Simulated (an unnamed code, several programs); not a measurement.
Rb3Sb (Fm-3m) from a database structure, relaxed with r2SCAN in the unnamed code (plane waves, PAW): space group Fm-3m (No. 225), cubic; a = 8.836 Å in the conventional setting, 43.11 Å³ an atom. Rb is surrounded by 8 Rb at 3.83 Å and 6 Sb at 4.42 Å; Rb is surrounded by 4 Rb at 3.83 Å and 4 Sb at 3.83 Å; Sb is surrounded by 14 Rb at 3.83–4.42 Å. The cell was then scaled with its shape and fractional coordinates held. Spin-unpolarised throughout; all numbers are computed.

```tsv
V (Å³/atom)	E (meV/atom)
40.528	7.44
41.821	1.85
43.115	0.00
45.702	5.33
```

**Question.** Pass a cubic E = c₀ + c₁u + c₂u² + c₃u³, with u = V − 42.791 Å³, through these points.

**Answer.** c₀ = 0.14, c₁ = -0.756, c₂ = 0.995, c₃ = -0.0424 (meV and Å³).

**Question.** Where is the minimum, and what bulk modulus follows?

**Answer.** dE/du = 0 at u = +0.389, so V₀ = 43.18 Å³. B = V₀ d²E/dV² = 43.18 × (2c₂ + 6c₃u) = 43.18 × 1.891 = 82 meV/Å³, and 1 meV/Å³ is 0.16022 GPa: 13 GPa. A third-order Birch-Murnaghan fit to all five points gives 43.19 Å³ and 13 GPa.

**Question.** Predict the energy and the pressure at the withheld volume, 44.408 Å³.

**Answer.** With u = +1.617: E ≈ 1.34 meV and P = −dE/dV ≈ -0.34 GPa. The run gives 1.32 meV and, from its stress, -0.34 GPa.

Timing: 5 of the runs behind this (r2SCAN single point; inputs of 4 atoms) needed 1.3 to 1.4 s of wall time each (median 1.4 s), on 2 threads of AMD EPYC 9R45 (Zen 5). Launch command: `dft run input.yaml --threads 2 --pin off --max-ram 2764MiB --backend cpu --events-out ev --progress --plain --runs-dir out`. The hosts were shared, so the times are rough. The unnamed code was a development build.
